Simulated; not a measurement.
Computed with DFT PBEsol, scalar-relativistic, plane waves, PAW.

Settings: cutoff 420 eV, Γ-centred mesh 12×12×12 on the computed 4-atom cell, Gaussian smearing of 0.10 eV; no spin polarisation.

```
CELL_PARAMETERS angstrom
2.04347 1.17980 6.67404
-2.04347 1.17980 6.67404
0.00000 -2.35959 6.67404
ATOMIC_POSITIONS crystal
Ag 0.50000 0.50000 0.50000
Sb 0.00000 0.00000 0.00000
Se 0.24998 0.24998 0.24998
Se 0.75002 0.75002 0.75002
```

**Question.** Is this geometry at equilibrium? Which atom feels the largest force?

**Answer.** It isn't. Atom 3 (Se) feels (0.00, 0.00, -0.29) eV/Å, 0.293 eV/Å in size, and symmetry-related atoms feel the same size.

**Question.** Give all forces and the stress.

**Answer.**
```tsv
atom	Fx	Fy	Fz
Ag1	0.000	0.000	0.000
Sb2	0.000	0.000	0.000
Se3	0.000	0.000	-0.293
Se4	0.000	0.000	0.293
```
Stress (GPa, compression positive):
```
-2.60  0.00  0.00
 0.00 -2.60  0.00
 0.00  0.00 -3.25
```

The PBEsol single point behind this (4 atoms in its input) needed 46 s of wall time on one thread (processor not recorded). Command: `dft run input.yaml --threads 1 --pin off --max-ram 1331MiB --backend cpu --events-out ev --progress --plain --runs-dir out`. The program was a development build.
